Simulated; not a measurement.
# ScPt3 (Pm-3m): convergence with xc grid

Aim: find how far xc grid must go before the results for ScPt3 settle, at r2SCAN. This setting moves, with any that are tied to it; all else stays.

Everything below comes from runs of the program. Logs are shortened: lines on timing, memory, paths and dates and some standing lists are left out, and cuts for length are marked.

## (1) The structure

Symmetry: Pm-3m, No. 221, cubic system. The conventional cell has a = 3.958 Å, b = 3.958 Å, c = 3.958 Å, α = 90.00°, β = 90.00°, γ = 90.00°. Pt (site symmetry 4/mmm) has 8 Pt at 2.80 Å and 4 Sc at 2.80 Å as nearest neighbours. Around Sc (site symmetry m-3m) lie 12 Pt at 2.80 Å.

## (2) With xc grid 1

Input file input.yaml:

```yaml
crystal:
  lattice:
    - [3.958, 0.0, 0.0]
    - [0.0, 3.958, 0.0]
    - [0.0, 0.0, 3.958]
  atoms:
    - { symbol: Pt, position: [0.5, 0.5, 0.0] }
    - { symbol: Pt, position: [0.5, 0.0, 0.5] }
    - { symbol: Pt, position: [0.0, 0.5, 0.5] }
    - { symbol: Sc, position: [0.0, 0.0, 0.0] }
hamiltonian:
  xc: r2scan
  pseudopotentials: { kind: paw_fr }
magnetization:
  noncollinear: true
  spin_orbit: true
kpoints:
  mp_grid: { grid: [6, 6, 6] }
scf:
  occupations: { method: fermi_dirac, width: 0.05 }
output:
  forces: true
  stress: true
  eigenvalues: true
basis:
  xc_grid: 1
```

Potentials or basis: built-in PAW.

Launch:

```console
$ dft run input.yaml --threads 2 --pin off --max-ram 5632MiB --backend cpu --events-out ev --progress --plain --runs-dir out
```

It took 28 s on 2 threads of Arm Neoverse V1, shared host; peak memory 0.69 GiB.

What came out:

* Free energy: -39680.0671 eV
* Pressure: 2.8 GPa
* Band gap on the k mesh: none (metal or under the smearing width)

## (3) With xc grid 2

input.yaml, as its differences from that of step 2:

```diff
@@ -25,2 +25,2 @@
 basis:
-  xc_grid: 1
+  xc_grid: 2
```

Potentials or basis: built-in PAW.

Launch:

```console
$ dft run input.yaml --threads 2 --pin off --max-ram 5632MiB --backend cpu --events-out ev --progress --plain --runs-dir out
```

It took 28 s on 2 threads of Arm Neoverse V1, shared host; peak memory 0.7 GiB.

Results:

```
Free energy            : -39680.0660 eV
Pressure               : 2.8 GPa
Band gap on the k mesh : none (metal or under the smearing width)
```

## (4) With xc grid 3

input.yaml, as its differences from that of step 3:

```diff
@@ -25,2 +25,2 @@
 basis:
-  xc_grid: 2
+  xc_grid: 3
```

Launch:

```console
$ dft run input.yaml --threads 2 --pin off --max-ram 5632MiB --backend cpu --events-out ev --progress --plain --runs-dir out
```

Run time: 28 s. Hardware: 2 threads of Arm Neoverse V1, shared host; peak memory 0.72 GiB.

Results (log left out):

- Free energy: -39680.0659 eV
- Pressure: 2.8 GPa
- Band gap on the k mesh: none (metal or under the smearing width)

## (5) With xc grid 4

input.yaml, as its differences from that of step 4:

```diff
@@ -25,2 +25,2 @@
 basis:
-  xc_grid: 3
+  xc_grid: 4
```

Launch:

```console
$ dft run input.yaml --threads 2 --pin off --max-ram 5632MiB --backend cpu --events-out ev --progress --plain --runs-dir out
```

It took 31 s on 2 threads of Arm Neoverse V1, shared host; peak memory 0.77 GiB.

It converged, with:

* Free energy: -39680.0659 eV
* Pressure: 2.8 GPa
* Band gap on the k mesh: none (metal or under the smearing width)

## (6) With xc grid 5

input.yaml, as its differences from that of step 5:

```diff
@@ -25,2 +25,2 @@
 basis:
-  xc_grid: 4
+  xc_grid: 5
```

Potentials or basis: built-in PAW.

Launch:

```console
$ dft run input.yaml --threads 2 --pin off --max-ram 5632MiB --backend cpu --events-out ev --progress --plain --runs-dir out
```

The program printed:

```text
Warning: RAYON_NUM_THREADS=2 ignored (pool sized by the plan → 2); use --threads N
Engine: dft, aarch64-unknown-linux-gnu
Pseudopotentials: kind: paw_fr
Pseudopotential: Pt, paw_fr, valence charge 18, recommended cutoff 500 eV (meta_gga), Pt.paw#standard-fr
[... 81 lines left out ...]
--- Band table (eV; the first three rows and the last of 20) ---
  k-point 0: bands = ["-79.6072", "-79.6072", "-79.5733", "-79.5733", "-79.5733", "-79.5733", "-44.2268", "-44.2268", "-44.2268", "-44.2268", "-44.1235", "-44.1235", "-30.4471", "-30.4471", "-29.6159", "-29.6159", "-29.5041", "-29.5041", "-29.5041", "-29.5041", "-29.3714", "-29.3714", "-29.2286", "-29.2286", "-29.2286", "-29.2286", "-8.4514", "-8.4514", "-7.9486", "-7.9486", "-7.9486", "-7.9486", "11.2090", "11.2090", "13.9972", "13.9972", "14.2163", "14.2163", "14.2163", "14.2163", "14.4471", "14.4471", "14.6154", "14.6154", "14.6154", "14.6154", "17.4442", "17.4442", "17.4442", "17.4442", "18.1382", "18.1382", "19.5978", "19.5978", "19.5978", "19.5978", "20.6624", "20.6624", "20.8408", "20.8408", "21.3752", "21.3752", "21.3752", "21.3752", "22.7362", "22.7362", "22.7362", "22.7362", "23.6004", "23.6004", "24.2937", "24.2937", "24.2937", "24.2937", "25.3611", "25.3611", "25.3952", "25.3952"]
  k-point 1: bands = ["-79.6052", "-79.6052", "-79.5753", "-79.5753", "-79.5733", "-79.5733", "-44.2269", "-44.2269", "-44.2208", "-44.2208", "-44.1297", "-44.1297", "-30.4519", "-30.4519", "-29.5986", "-29.5986", "-29.4966", "-29.4966", "-29.4924", "-29.4924", "-29.3751", "-29.3751", "-29.2497", "-29.2497", "-29.2379", "-29.2379", "-8.4577", "-8.4577", "-7.9605", "-7.9605", "-7.9510", "-7.9510", "11.5785", "11.5785", "14.2168", "14.2168", "14.3565", "14.3565", "14.4826", "14.4826", "14.6295", "14.6295", "14.8001", "14.8001", "14.8312", "14.8312", "17.3438", "17.3438", "17.5012", "17.5012", "18.1294", "18.1294", "19.3308", "19.3308", "19.5219", "19.5219", "19.8303", "19.8303", "20.2074", "20.2074", "20.3611", "20.3611", "21.1326", "21.1326", "21.5184", "21.5184", "23.2692", "23.2692", "23.4857", "23.4857", "24.1268", "24.1268", "24.4257", "24.4257", "25.3546", "25.3546", "25.8776", "25.8776"]
  k-point 2: bands = ["-79.6000", "-79.6000", "-79.5804", "-79.5804", "-79.5733", "-79.5733", "-44.2270", "-44.2270", "-44.2052", "-44.2052", "-44.1457", "-44.1457", "-30.4612", "-30.4612", "-29.5672", "-29.5672", "-29.4646", "-29.4646", "-29.4623", "-29.4623", "-29.3878", "-29.3878", "-29.3060", "-29.3060", "-29.2576", "-29.2576", "-8.4707", "-8.4707", "-7.9837", "-7.9837", "-7.9557", "-7.9557", "12.5682", "12.5682", "14.6251", "14.6251", "14.7369", "14.7369", "14.9264", "14.9264", "15.2616", "15.2616", "15.3863", "15.3863", "15.4684", "15.4684", "17.0290", "17.0290", "17.4258", "17.4258", "17.8450", "17.8450", "18.1419", "18.1419", "18.7569", "18.7569", "18.8085", "18.8085", "19.2464", "19.2464", "19.3620", "19.3620", "19.9194", "19.9194", "21.2363", "21.2363", "22.8661", "22.8661", "22.9638", "22.9638", "23.7870", "23.7870", "24.0453", "24.0453", "25.3008", "25.3008", "27.5530", "27.5530"]
  k-point 19: bands = ["-79.5845", "-79.5845", "-79.5845", "-79.5845", "-79.5845", "-79.5845", "-44.1940", "-44.1940", "-44.1940", "-44.1940", "-44.1934", "-44.1934", "-30.4423", "-30.4423", "-29.5862", "-29.5862", "-29.5846", "-29.5846", "-29.4151", "-29.4151", "-29.4151", "-29.4151", "-29.2374", "-29.2374", "-29.2374", "-29.2374", "-8.4683", "-8.4683", "-7.9772", "-7.9772", "-7.9772", "-7.9772", "13.7441", "13.7441", "13.8400", "13.8400", "13.8400", "13.8400", "14.4628", "14.4628", "16.2753", "16.2753", "16.2753", "16.2753", "17.1899", "17.1899", "17.5691", "17.5691", "17.5691", "17.5691", "17.8129", "17.8129", "18.4940", "18.4940", "18.4940", "18.4940", "20.2912", "20.2912", "20.4698", "20.4698", "20.7089", "20.7089", "20.7089", "20.7089", "20.9371", "20.9371", "20.9371", "20.9371", "21.5807", "21.5807", "22.9851", "22.9851", "23.7843", "23.7843", "23.7843", "23.7843", "24.8936", "24.8936"]
```

It took 32 s on 2 threads of Arm Neoverse V1, shared host; peak memory 0.84 GiB.

What came out:

```yaml
Free_energy: -39680.0659 eV
Pressure: 2.8 GPa
Band_gap_on_the_k_mesh: none (metal or under the smearing width)
```

## (7) Result

```csv
xc grid,"energy less the tightest run, at zero smearing (meV/atom)",SCF cycles,CPU time (s),peak memory (GiB)
1,-0.28,11,56,0.69
2,-0.01,11,56,0.7
3,0.00,11,56,0.72
4,0.00,11,60,0.77
5,0.00,11,63,0.84
```

Against the tightest run, the energy stays within 1 meV/atom from 1 on. The tightest run that finished is the yardstick and may itself not be fully converged.

Caveats: the PAW data sets come from PBE, with cores solved anew for the run's functional, which leaves a small shift of forces and pressure.
